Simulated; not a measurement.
# Ag (Fm-3m): settings compared

Aim: see how the results for Ag move with the level of theory and the settings. Levels: PBE, RPBE+D3(BJ), PBE+D4+U. Tasks: single point, electron localisation function, relaxation of cell and atoms.

Everything below comes from runs of the program. Logs are shortened: lines on timing, memory, paths and dates and some standing lists are left out, and cuts for length are marked.

**1. Starting point**

It takes space group Fm-3m (No. 225, cubic). The conventional cell has a = 4.085 Å, b = 4.085 Å, c = 4.085 Å, α = 90.00°, β = 90.00°, γ = 90.00°. Ag (site symmetry m-3m) has 12 Ag at 2.89 Å as nearest neighbours.

**2. Single point, PBE**

File input.yaml:

```yaml
crystal:
  lattice:
    - [0.0, 2.04275, 2.04275]
    - [2.04275, 0.0, 2.04275]
    - [2.04275, 2.04275, 0.0]
  atoms:
    - { symbol: Ag, position: [0.0, 0.0, 0.0] }
hamiltonian:
  xc: pbe
  pseudopotentials: { kind: paw }
kpoints:
  mp_grid: { grid: [11, 11, 11] }
scf:
  occupations: { method: fermi_dirac, width: 0.05 }
basis:
  ecutwfc: "350 eV"
output:
  forces: true
  stress: true
  eigenvalues: true
  write_density: true
  write_potential: true
  elf: true
  volumetric_format: npy
```

Potentials or basis: built-in PAW.

Started as:

```sh
$ dft run input.yaml --threads 2 --pin off --max-ram 5120MiB --backend cpu --events-out ev --progress --plain --runs-dir out
```

The program printed:

```text
Warning: basis.ecutwfc = 350 eV is below the records' recommended 420 eV, and the density's cutoff is lower with it unless basis.ecutrho_ratio is high enough to keep the records' density cutoff: compare with a run at a higher cutoff
Warning: RAYON_NUM_THREADS=2 ignored (pool sized by the plan → 2); use --threads N
Engine: dft, aarch64-unknown-linux-gnu
Pseudopotentials: kind: paw
Pseudopotential: Ag, paw, valence charge 19, recommended cutoff 420 eV (normal), Ag.paw
Functional definition: PBE
  parameter kappa = 0.804
  parameter beta = 0.06672455060314922
  exchange = pbe_x(kappa = kappa, mu = beta*pi^2/3)
  correlation = pbe_c(beta = beta)
Crystal: 1 atoms, lattice volume = 17.048 Å³
Basis set: ecut = 350 eV, 259 PW (Γ), exchange–correlation on 36×36×36 points (8 copies of the dense FFT grid, shifted against one another)
Bands: 14, of which v1, the nominal top of the filled ones, is band 10 counted from 1 (9 counted from 0)
Symmetry: 48 space group operations
Space group: Fm-3m (ITA 225), of the structure as read, at distance tolerance 2.6e-5 Å
k-points: 56 of 1331
Non-local potential: Ag, projectors of the file, l = 0: 3, l = 1: 2, l = 2: 2, l = 3: 1
PAW form: soft (Blöchl's): semilocal exchange-correlation on the pseudo side does not see the compensation charge
PAW one-centre angular grid: Ag, 590 points (default); XC on 64 Gauss nodes
Initial density: superposition of atomic densities (neutral atoms: chi_scale 0, normalization atom), corrected by the library's trained network
Initial wavefunctions: pseudopotential atomic-orbital guess
Functional: x = pbe(κ = 0.804, μ = 0.2195149727645171), c = pbe(β = 0.06672455060314922)
SCF iter   1: F=—  HF=-7590.541900 eV  |F-HF|=—  |Δ(HF+E_count)|=         —  Δρ=1.22e-3  dr2=9.76e-5  ethr=1.77e-3  ⟨swp⟩=4.5  Hψ=3905  notcnv=0
preconditioner: auto → none  [metal: Δε(μ)=0.094 eV  Ē_g=16.259 eV  σ=0.050 eV  W_gap=0.44  n_scr=8 (ndim 8)  ℏωp=29.8 eV  f_vac=0.000  D(μ)=0.34/eV (n_scr^D=0)  sad-step TF]
SCF iter   2: F=—  HF=-7590.542059 eV  |F-HF|=—  |Δ(HF+E_count)|=   1.59e-4  Δρ=5.58e-4  dr2=1.04e-5  ethr=5.14e-7  ⟨swp⟩=2.2  Hψ=1588  notcnv=0
SCF iter   3: F=—  HF=-7590.542101 eV  |F-HF|=—  |Δ(HF+E_count)|=   4.26e-5  Δρ=1.81e-4  dr2=9.69e-7  ethr=5.48e-8  ⟨swp⟩=2.0  Hψ=1085  notcnv=0
iter 4 did not close the SCF: its close was put off for the readings that it lacked (scf_convergence_deferred on its scf_iter line)
SCF iter   4: F=-7590.542107 eV  HF=-7590.542107 eV  |F-HF|=3.73e-9  |Δ(HF+E_count)|=   5.78e-6  Δρ=5.76e-6  dr2=1.59e-9  ethr=5.10e-9  ⟨swp⟩=2.0  Hψ=1089  notcnv=0
iter 5 did not close the SCF: its close was put off for the readings that it lacked (scf_convergence_deferred on its scf_iter line)
SCF iter   5: F=-7590.542107 eV  HF=-7590.542107 eV  |F-HF|=7.28e-11  |Δ(HF+E_count)|=   3.33e-9  Δρ=1.72e-6  dr2=2.55e-10  ethr=8.35e-12  ⟨swp⟩=2.0  Hψ=1085  notcnv=0
SCF iter   6: F=-7590.542107 eV  HF=-7590.542107 eV  |F-HF|=3.64e-12  |Δ(HF+E_count)|=  5.46e-11  Δρ=1.83e-7  dr2=4.93e-12  ethr=1.34e-12  ⟨swp⟩=3.5  Hψ=3327  notcnv=0
SCF 1 converged in 6 iterations: F = -7590.542107 eV  dr2 = 4.93e-12
SCF converged after 6 iterations
Free energy (F): -7590.542107 eV
Harris-Foulkes:  -7590.542107 eV  (|F-HF|=3.64e-12)
Internal energy: -7590.539370 eV  (E = F + TS)
E sigma→0 (E₀):  -7590.540738 eV
Entropy (-TS):   -0.002738 eV (-2.738 meV/atom)
Fermi energy:    17.613485 eV
--- Per-component energies (eV) ---
  E_band       = -234.172700
  E_kinetic    = 527.646861
  E_local      = -2193.239945  (includes V_loc(G=0)·N_el)
  E_nonlocal   = 79.754984
  E_hartree    = 999.094481
  E_xc         = -185.113127
  E_vxc        = -235.239139  (∫ρ·V_xc dr)
  E_paw        = -3901.860237  (= ΣΔE_a)
  E_vpaw       = -411.285118  (= ΣTr[D̂ρ^β])
  E_aug_tail   = 0.000551  (compensation charges beyond the density's cutoff)
  E_ewald      = -2916.822938
  E_smearing   = -0.002738  (= −TS)
  E_closure    = -0.000000  (closes the sum)
  Σ components = -7590.542107   (vs F -7590.542107, Δ=0.00e0)
--- Forces (eV/Å), atoms counted from 1 ---
  atom   1  Ag    -0.00000000     0.00000000     0.00000000
  max |Σ_I F_I| component: 7.81e-32 eV/Å
--- Stress (GPa, compression-positive) ---
        4.386011      -0.000000      -0.000000
        0.000000       4.386011      -0.000000
        0.000000      -0.000000       4.386011
  P = ⅓ Tr σ = 4.3860 GPa (43.860 kbar)
--- Band table (eV; the first three rows and the last of 56) ---
  k-point 0: bands = ["-74.6117", "-38.0019", "-38.0019", "-38.0019", "9.5851", "12.5732", "12.5732", "12.5732", "13.6119", "13.6119", "33.2603", "36.8508", "36.8508", "36.8508"]
  k-point 1: bands = ["-74.6104", "-38.0150", "-38.0039", "-38.0039", "9.8410", "12.5179", "12.6418", "12.6418", "13.5875", "13.5875", "33.2346", "35.0984", "36.9569", "36.9569"]
  k-point 2: bands = ["-74.6068", "-38.0500", "-38.0092", "-38.0092", "10.5075", "12.4825", "12.7648", "12.7648", "13.5967", "13.5967", "31.0828", "34.1319", "37.1155", "37.1155"]
  k-point 55: bands = ["-74.5891", "-38.1164", "-38.1076", "-38.0622", "11.6865", "12.0987", "12.5202", "13.6327", "14.5579", "22.7235", "22.9080", "24.6907", "26.5817", "38.4076"]
```

Wall time 0.47 s (2 threads of Arm Neoverse V2, shared host); peak memory 0.25 GiB.

Results:

* Free energy: -7590.5421 eV
* Pressure: 4.4 GPa
* Band gap on the k mesh: none (metal or under the smearing width)

Caveat: the pressure holds a Pulay correction of +0.7 GPa for the finite cutoff; the cutoff lies under the one recommended for these potentials.

**3. Single point, PBE**

File input.yaml:

```yaml
crystal:
  lattice:
    - [0.0, 2.04275, 2.04275]
    - [2.04275, 0.0, 2.04275]
    - [2.04275, 2.04275, 0.0]
  atoms:
    - { symbol: Ag, position: [0.0, 0.0, 0.0] }
hamiltonian:
  xc: pbe
  pseudopotentials: { kind: paw }
kpoints:
  mp_grid: { grid: [20, 20, 20] }
scf:
  occupations: { method: fermi_dirac, width: 0.05 }
output:
  forces: true
  stress: true
  eigenvalues: true
```

Potentials or basis: built-in PAW.

Started as:

```sh
$ dft run input.yaml --threads 2 --pin off --max-ram 5120MiB --backend cpu --events-out ev --progress --plain --runs-dir out
```

Wall time 1.1 s (2 threads of Arm Neoverse V2, shared host); peak memory 0.32 GiB.

It converged, with:

| Property | Result |
| --- | --- |
| Free energy | -7590.5458 eV |
| Pressure | 4.7 GPa |
| Band gap on the k mesh | none (metal or under the smearing width) |

Levels at points of the mesh, in eV from the Fermi level:
```csv
k point,band 8,band 9,band 10,band 11,band 12,band 13
"(0.00, 0.00, 0.00)",-4.79,-3.76,-3.76,15.88,19.46,19.46
"(0.00, 0.00, -0.50)",-2.96,-2.96,-0.42,3.60,15.14,17.80
"(0.00, -0.50, -0.50)",-2.75,-2.75,1.59,6.74,10.64,10.64
```

**4. Electron localisation function, RPBE+D3(BJ)**

File input.yaml:

```yaml
crystal:
  lattice:
    - [0.0, 2.04275, 2.04275]
    - [2.04275, 0.0, 2.04275]
    - [2.04275, 2.04275, 0.0]
  atoms:
    - { symbol: Ag, position: [0.0, 0.0, 0.0] }
hamiltonian:
  xc: rpbe
  pseudopotentials: { kind: paw }
  dispersion: d3bj
kpoints:
  mp_grid: { grid: [11, 11, 11] }
scf:
  occupations: { method: gaussian, width: 0.15 }
output:
  forces: true
  stress: true
  eigenvalues: true
  write_density: true
  write_potential: true
  elf: true
  volumetric_format: npy
```

Started as:

```sh
$ dft run input.yaml --threads 1 --pin off --max-ram 2560MiB --backend cpu --events-out ev --progress --plain --runs-dir out
```

Wall time 0.93 s (1 thread of Arm Neoverse V2, shared host); peak memory 0.26 GiB.

The run converged. Its results:

- Free energy: -7601.4650 eV
- Pressure: -26.0 GPa
- Band gap on the k mesh: none (metal or under the smearing width)

Levels at points of the mesh, in eV from the Fermi level:
| k point | band 8 | band 9 | band 10 | band 11 | band 12 | band 13 |
| --- | --- | --- | --- | --- | --- | --- |
| (0.00, 0.00, 0.00) | -5.07 | -4.04 | -4.04 | 15.62 | 19.24 | 19.24 |

Caveat: so large a pressure means that the cell lies far from this level's equilibrium, or that cutoff or potentials fall short; pairwise dispersion overbinds metals, which lowers pressure and volume; the PAW data sets come from PBE, with cores solved anew for the run's functional, which leaves a small shift of forces and pressure.

(Continued in part 2 of 2.)
